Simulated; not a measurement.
## Strain response of Sr$_{2}$Mg

Computed with DFT PBE, scalar-relativistic, plane waves, PAW. Run with 420 eV cutoff, 8×8×4 k-mesh, Gaussian smearing of 0.10 eV, no spin polarisation.

The relaxed crystal:

```
Sr Mg
1.0
     4.20983    0.00000    0.00000
     0.00000    4.20983    0.00000
     0.00000    0.00000   14.48710
Sr Mg
4 2
Direct
  0.50000 0.50000 0.35748
  0.00000 0.00000 0.14252
  0.00000 0.00000 0.85748
  0.50000 0.50000 0.64252
  0.50000 0.50000 0.00000
  0.00000 0.00000 0.50000
```

Deformation: all cell vectors scaled alike, the atoms relaxed, all within the symmetry that the strain leaves. Energies are extrapolated to zero smearing. Stress is positive in compression, on the Cartesian axes of the cell above. On this cell's mesh the reference holds a stress of up to 0.14 GPa.

```
strain (%)  ΔE (meV/atom) a (Å) b (Å) c (Å)  σxx (GPa)  σyy (GPa)  σzz (GPa)
      -6.0           80.0  3.957  3.957  13.618       3.98       3.98       4.42
      -4.0           33.2  4.041  4.041  13.908       2.30       2.30       2.66
      -2.0            7.5  4.126  4.126  14.197       0.96       0.96       1.26
      +0.0            0.0  4.210  4.210  14.487      -0.10      -0.10       0.14
      +2.0            7.9  4.294  4.294  14.777      -0.94      -0.94      -0.74
      +4.0           28.8  4.378  4.378  15.067      -1.58      -1.58      -1.42
      +6.0           60.5  4.462  4.462  15.356      -2.07      -2.07      -1.91
```

Wall times with 6 atoms in the input, where recorded: PBE single point, 15 s; PBE relaxation (6 runs), 36 to 57 s each. They ran on one thread (processor not recorded). The times give a sense of scale, and aren't a controlled comparison. The program was a development build.
